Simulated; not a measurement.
# Si (P6_3/mmc): further runs, part 2 of 2

The steps go on from the part before.

## (3) Relaxation of cell and atoms, PBEsol, target pressure 30 GPa, at which the enthalpy is minimised

The input, input.yaml:

```yaml
crystal:
  lattice:
    - [3.8313174605, 0.0, 0.0]
    - [-1.9156587303, 3.3180182508, 0.0]
    - [0.0, 0.0, 6.3326220002]
  atoms:
    - { symbol: Si, position: [0.6666666667, 0.3333333333, 0.9369905] }
    - { symbol: Si, position: [0.3333333333, 0.6666666667, 0.4369905] }
    - { symbol: Si, position: [0.6666666667, 0.3333333333, 0.5630095] }
    - { symbol: Si, position: [0.3333333333, 0.6666666667, 0.0630095] }
kpoints:
  mp_grid: { grid: [8, 8, 4] }
scf:
  occupations: { method: fermi_dirac, width: 0.05 }
hamiltonian:
  xc: pbesol
  pseudopotentials: { kind: all_electron, lapw: { basis_error: 0.002 } }
output:
  forces: true
  stress: true
relax:
  f_tol: 0.02
  max_steps: 60
  cell: { p_target: 30 }
```

Potentials or basis: all-electron LAPW, scalar-relativistic.

Run with:

```bash
dft run input.yaml --threads 2 --pin off --max-ram 8192MiB --backend cpu --events-out ev --progress --plain --runs-dir out
```

Output:

```text
Warning: RAYON_NUM_THREADS=2 ignored (pool sized by the plan → 2); use --threads N
The last accepted step is kept in <dir> (removed where the run ends without a failure and the disk answers)
LAPW: plane waves up to 7.541 Å⁻¹, error target 2.0e-3 eV per atom; small_component_spin mean_spin; Si in spheres of 1.141 Å, 12 of its electrons in bands, Dirac shells [] (how accurate: hamiltonian.pseudopotentials.lapw.basis_error, Limitations)
Engine: dft, x86_64-unknown-linux-gnu
Pseudopotentials: kind: all_electron
Pseudopotential: Si, LAPW, valence charge 12, lapw/all_electron/scalar/gaussian/Si, Koelling and Harmon's equation, gaussian nucleus
Functional definition: PBEsol
  exchange = pbesol_x
  correlation = pbesol_c
Crystal: 4 atoms, lattice volume = 80.503 Å³
Basis set: ecut = 216.67589915723696 eV, 573 PW (Γ), exchange–correlation at level 2
Bands: 29, of which v1, the nominal top of the filled ones, is band 24 counted from 1 (23 counted from 0)
Symmetry: 24 space group operations
Space group: P63/mmc (ITA 194), of the structure as read, at distance tolerance 4.3e-5 Å
k-points: 30 of 256
Non-local potential: Si, projectors of the file, none
Initial density: superposition of atomic densities (chi_scale 0.1, normalization cell)
Initial wavefunctions: plane waves of lowest kinetic energy (no species holds an atomic orbital)
Functional: x = pbesol(κ = 0.804, μ = 0.12345679012345678), c = pbesol(β = 0.046)
iter 1 solved again at ethr=3.02e-3 eV; its pass at ethr=1.00e-1 eV (dr2=1.45e0 eV) is discarded
SCF iter   1: F=—  HF=-31512.221402 eV  |F-HF|=—  |Δ(HF+E_count)|=         —  Δρ=4.19e-2  dr2=1.45e0  ethr=3.02e-3  ⟨swp⟩=2.0  Hψ=6210  notcnv=0
preconditioner: auto → Resta (q_TF=auto, 2.503 Å⁻¹)  ε∞=4.9  [insulator: Δε(μ)=0.683 eV  Ē_g=8.330 eV  σ=0.050 eV  W_gap=1.00  n_scr=22 (ndim 8)  ℏωp=16.6 eV  f_vac=0.000  D(μ)=0.00/eV (n_scr^D=0)  ε∞_Penn≈4.9]
SCF iter   2: F=—  HF=-31511.978690 eV  |F-HF|=—  |Δ(HF+E_count)|=   2.43e-1  Δρ=2.52e-2  dr2=5.94e-1  ethr=3.02e-3  ⟨swp⟩=2.0  Hψ=2400  notcnv=0
iter 3 solved again at ethr=1.66e-5 eV; its pass at ethr=1.24e-3 eV (dr2=7.97e-3 eV) is discarded
SCF iter   3: F=—  HF=-31511.804878 eV  |F-HF|=—  |Δ(HF+E_count)|=   1.74e-1  Δρ=2.75e-3  dr2=7.81e-3  ethr=1.66e-5  ⟨swp⟩=3.0  Hψ=4396  notcnv=0
SCF iter   4: F=—  HF=-31511.808005 eV  |F-HF|=—  |Δ(HF+E_count)|=         —  Δρ=5.98e-4  dr2=6.10e-4  ethr=1.63e-5  ⟨swp⟩=2.5  Hψ=2280  notcnv=0
the basis was enlarged: its passes take 342.0 KiB over the memory plan, 2 of 2 planned eigensolver slots
SCF iter   5: F=—  HF=-31511.808287 eV  |F-HF|=—  |Δ(HF+E_count)|=   2.82e-4  Δρ=2.14e-4  dr2=4.19e-5  ethr=1.27e-6  ⟨swp⟩=3.0  Hψ=2497  notcnv=0
SCF iter   6: F=—  HF=-31511.808350 eV  |F-HF|=—  |Δ(HF+E_count)|=   6.35e-5  Δρ=4.19e-5  dr2=1.86e-6  ethr=8.72e-8  ⟨swp⟩=3.1  Hψ=2470  notcnv=0
SCF iter   7: F=—  HF=-31511.808352 eV  |F-HF|=—  |Δ(HF+E_count)|=   1.35e-6  Δρ=1.66e-5  dr2=2.61e-7  ethr=3.88e-9  ⟨swp⟩=3.0  Hψ=2476  notcnv=0
SCF iter   8: F=-31511.808352 eV  HF=-31511.808352 eV  |F-HF|=2.93e-9  |Δ(HF+E_count)|=   3.31e-7  Δρ=1.88e-6  dr2=3.36e-9  ethr=5.43e-10  ⟨swp⟩=3.1  Hψ=2468  notcnv=0
SCF 1 converged in 8 iterations: F = -31511.808352 eV  dr2 = 3.36e-9
relax step   1: F+E_penalty+E_count = -31511.80835185 eV  Δ(F+E_penalty+E_count) = +0.000e0 eV  max|allowed force component| = 9.494e-3 eV/Å  Δτ_max = 0.0000 Å  P = -0.473 GPa  Ω = 80.503 Å³  (8 SCF iters, accepted)
Crystal: 4 atoms, lattice volume = 69.293 Å³
Basis set: ecut = 239.45511381867473 eV, 573 PW (Γ), exchange–correlation at level 2
Initial density: handed on by an earlier stage of this run
Initial wavefunctions: those handed on with the density
iter 1 solved again at ethr=3.82e-5 eV; its pass at ethr=1.00e-1 eV (dr2=1.83e-2 eV) is discarded
SCF iter   1: F=—  HF=-31511.272669 eV  |F-HF|=—  |Δ(HF+E_count)|=         —  Δρ=3.71e-3  dr2=1.85e-2  ethr=3.82e-5  ⟨swp⟩=4.1  Hψ=4450  notcnv=0
[... 13 lines left out ...]
preconditioner: auto → Resta (q_TF=auto, 2.602 Å⁻¹)  ε∞=5.2  [insulator: Δε(μ)=0.160 eV  Ē_g=9.079 eV  σ=0.050 eV  W_gap=0.56  n_scr=22 (ndim 8)  ℏωp=18.6 eV  f_vac=0.004  D(μ)=0.25/eV (n_scr^D=0)  ε∞_Penn≈5.2]
SCF iter   2: F=—  HF=-31510.374577 eV  |F-HF|=—  |Δ(HF+E_count)|=   1.67e-3  Δρ=1.39e-3  dr2=2.15e-3  ethr=1.13e-5  ⟨swp⟩=2.0  Hψ=2255  notcnv=0
[... 16 lines left out ...]
SCF iter   5: F=-31510.635636 eV  HF=-31510.635636 eV  |F-HF|=1.43e-8  |Δ(HF+E_count)|=   1.86e-7  Δρ=4.07e-6  dr2=1.15e-8  ethr=3.81e-10  ⟨swp⟩=3.0  Hψ=2480  notcnv=0
SCF 4 converged in 5 iterations: F = -31510.635636 eV  dr2 = 1.15e-8
relax step   4: F+E_penalty+E_count = -31510.63563630 eV  Δ(F+E_penalty+E_count) = -2.615e-1 eV  max|allowed force component| = 3.313e-3 eV/Å  Δτ_max = 0.0007 Å  P = +29.717 GPa  Ω = 65.040 Å³  (5 SCF iters, accepted)
Crystal: 4 atoms, lattice volume = 64.951 Å³
Basis set: ecut = 250.01171919019993 eV, 573 PW (Γ), exchange–correlation at level 2
iter 1 solved again at ethr=3.05e-9 eV; its pass at ethr=1.00e-1 eV (dr2=1.46e-6 eV) is discarded
SCF iter   1: F=—  HF=-31510.619101 eV  |F-HF|=—  |Δ(HF+E_count)|=         —  Δρ=4.35e-5  dr2=1.94e-6  ethr=3.05e-9  ⟨swp⟩=5.0  Hψ=4753  notcnv=0
preconditioner: auto → Resta (q_TF=auto, 2.594 Å⁻¹)  ε∞=5.2  [insulator: Δε(μ)=0.167 eV  Ē_g=8.997 eV  σ=0.050 eV  W_gap=0.55  n_scr=22 (ndim 8)  ℏωp=18.4 eV  f_vac=0.008  D(μ)=0.22/eV (n_scr^D=0)  ε∞_Penn≈5.2]
SCF iter   2: F=—  HF=-31510.619100 eV  |F-HF|=—  |Δ(HF+E_count)|=   6.18e-7  Δρ=2.59e-5  dr2=7.06e-7  ethr=3.05e-9  ⟨swp⟩=2.1  Hψ=2259  notcnv=0
iter 3 solved again at ethr=9.25e-11 eV; its pass at ethr=1.47e-9 eV (dr2=4.44e-8 eV) is discarded
SCF iter   3: F=-31510.619100 eV  HF=-31510.619100 eV  |F-HF|=5.17e-9  |Δ(HF+E_count)|=   1.97e-7  Δρ=6.46e-6  dr2=4.44e-8  ethr=9.25e-11  ⟨swp⟩=2.0  Hψ=4090  notcnv=0
SCF 5 converged in 3 iterations: F = -31510.619100 eV  dr2 = 4.44e-8
relax step   5: F+E_penalty+E_count = -31510.61910006 eV  Δ(F+E_penalty+E_count) = +1.654e-2 eV  max|allowed force component| = 7.079e-4 eV/Å  Δτ_max = 0.0000 Å  P = +29.994 GPa  Ω = 64.951 Å³  (3 SCF iters, accepted)
Basis set: ecut = 250.01171919019993 eV, 585 PW (Γ), exchange–correlation at level 2
iter 1 solved again at ethr=8.95e-11 eV; its pass at ethr=1.00e-1 eV (dr2=4.29e-8 eV) is discarded
SCF iter   1: F=—  HF=-31510.619133 eV  |F-HF|=—  |Δ(HF+E_count)|=         —  Δρ=6.42e-6  dr2=4.18e-8  ethr=8.95e-11  ⟨swp⟩=4.8  Hψ=5700  notcnv=0  reapply=19
SCF iter   2: F=-31510.619133 eV  HF=-31510.619133 eV  |F-HF|=1.95e-9  |Δ(HF+E_count)|=   4.76e-9  Δρ=4.33e-6  dr2=1.91e-8  ethr=8.70e-11  ⟨swp⟩=2.0  Hψ=2255  notcnv=0
SCF 6 converged in 2 iterations: F = -31510.619133 eV  dr2 = 1.91e-8
relax step   6: F+E_penalty+E_count = -31510.61913327 eV  Δ(F+E_penalty+E_count) = -3.320e-5 eV  max|allowed force component| = 6.723e-4 eV/Å  Δτ_max = 0.0000 Å  P = +29.994 GPa  Ω = 64.951 Å³  stress off target by 7.76e-3 GPa  SCF on the basis re-selected at this cell (its energy is not comparable with the rows above)  (2 SCF iters)
basis re-selected at this cell: Δ(F+E_penalty+E_count) = -3.320e-5 eV, ΔP = +0.000 GPa vs the last step (what re-selecting the basis moved, after the strain that the cell walked since its last selection, with what the two solves' SCF thresholds leave and, on support functions, any second-order correction that the steps lacked; it is no measure of the basis error at this ecutwfc). This SCF's stress stands 7.76e-3 GPa from its target on what of the cell is left free (relax.cell.stress_tol is 5.00e-2 GPa) and its largest allowed force component is 6.72e-4 eV/Å (relax.f_tol is 2.00e-2 eV/Å): within both
SCF converged after 2 iterations
Free energy (F): -31510.619133 eV
Harris-Foulkes:  -31510.619133 eV  (|F-HF|=1.95e-9)
Internal energy: -31510.617085 eV  (E = F + TS)
E sigma→0 (E₀):  -31510.618109 eV
Entropy (-TS):   -0.002048 eV (-0.512 meV/atom)
Fermi energy:    10.310969 eV
--- Per-component energies (eV) ---
  E_band       = -2817.136898
  E_kinetic    = 31627.557189
  E_xc         = -2221.138944
  E_electrostatic = -60917.035330  (all electrons and nuclei)
  E_smearing   = -0.002048  (= −TS)
  E_closure    = 0.000000  (closes the sum)
  E_atoms      = -31488.843489  (free atoms, spherical and without spin; not in F)
  Σ components = -31510.619133   (vs F -31510.619133, Δ=0.00e0)
  Basis errors (estimates in eV, not in F): energy 1.4e-3 per atom: plane waves 1.4e-3 (8.2e-4 summed), levels above the bands 2.4e-29, relativity 4.5e-9, radial functions 5.1e-5, core shells 2.0e-13; eigenvalues (radial functions only) 1.1e-6; not estimated: angular momenta, meshes, grids; target (lapw.basis_error) 2.0e-3; muffin-tin radii Si 1.062 Å
--- Forces (eV/Å), atoms counted from 1 ---
  atom   1  Si     0.00000000     0.00000000    -0.00067233
  atom   2  Si    -0.00000000    -0.00000000    -0.00067233
  atom   3  Si     0.00000000     0.00000000     0.00067233
  atom   4  Si     0.00000000    -0.00000000     0.00067233
  max |Σ_I F_I| component: 6.94e-18 eV/Å
--- Stress (GPa, compression-positive) ---
       29.992238      -0.000000       0.000000
       -0.000000      29.992238      -0.000000
        0.000000      -0.000000      29.996382
  P = ⅓ Tr σ = 29.9936 GPa (299.936 kbar)
--- Relaxed structure (5 steps of the walk, 5 accepted, 1 SCFs on fresh bases) ---
  F+E_penalty+E_count = -31510.61913327 eV   max|allowed force component| = 6.723e-4 eV/Å   (the final SCF, on the basis selected at the relaxed cell)
  cell:  # Å, volume = 64.9510 Å³
    - [3.5573170804081444, 2.680287740930255e-11, 0.0]
    - [-1.778658540227284, 3.0807269609363424, 0.0]
    - [0.0, 0.0, 5.926660489205692]
  atoms:
    - { symbol: Si, position: [0.6666666666666666, 0.3333333333333333, 0.9356811626864163] }
    - { symbol: Si, position: [0.3333333333333333, 0.6666666666666667, 0.43568116268641643] }
    - { symbol: Si, position: [0.6666666666666666, 0.3333333333333333, 0.5643188373135836] }
    - { symbol: Si, position: [0.3333333333333333, 0.6666666666666667, 0.06431883731358361] }
```

Wall time 12 s (2 threads of Intel Xeon Platinum 8488C (Sapphire Rapids), shared host); peak memory 0.33 GiB.

What came out:

* Free energy: -31510.6191 eV
* Relaxed volume: 16.24 Å³/atom
* Relaxed cell: a = 3.557 Å, b = 3.557 Å, c = 5.927 Å, α = 90.00°, β = 90.00°, γ = 120.00°
* Space group after relaxing (to 0.05 Å): P6_3/mmc (No. 194)
* Energy change on relaxing (the enthalpy is what falls): +297.3 meV/atom
* Ionic steps: 6
* Pressure after relaxing: 30.0 GPa

The path:
| step | energy change (eV) | largest force (eV/Å) | volume (Å³) |
| --- | --- | --- | --- |
| 1 | 0.0000 | 0.0095 | 80.50 |
| 2 | 0.5436 | 0.0048 | 69.29 |
| 3 | 1.4342 | 0.0423 | 63.72 |
| 4 | 1.1727 | 0.0033 | 65.04 |
| 5 | 1.1893 | 0.0007 | 64.95 |
| 6 | 1.1892 | 0.0007 | 64.95 |

Final structure:
```
CELL_PARAMETERS angstrom
3.55732 0.00000 0.00000
-1.77866 3.08073 0.00000
0.00000 0.00000 5.92666
ATOMIC_POSITIONS crystal
Si 0.66667 0.33333 0.93568
Si 0.33333 0.66667 0.43568
Si 0.66667 0.33333 0.56432
Si 0.33333 0.66667 0.06432
```

Caveat: the volume moved by over 15 %.
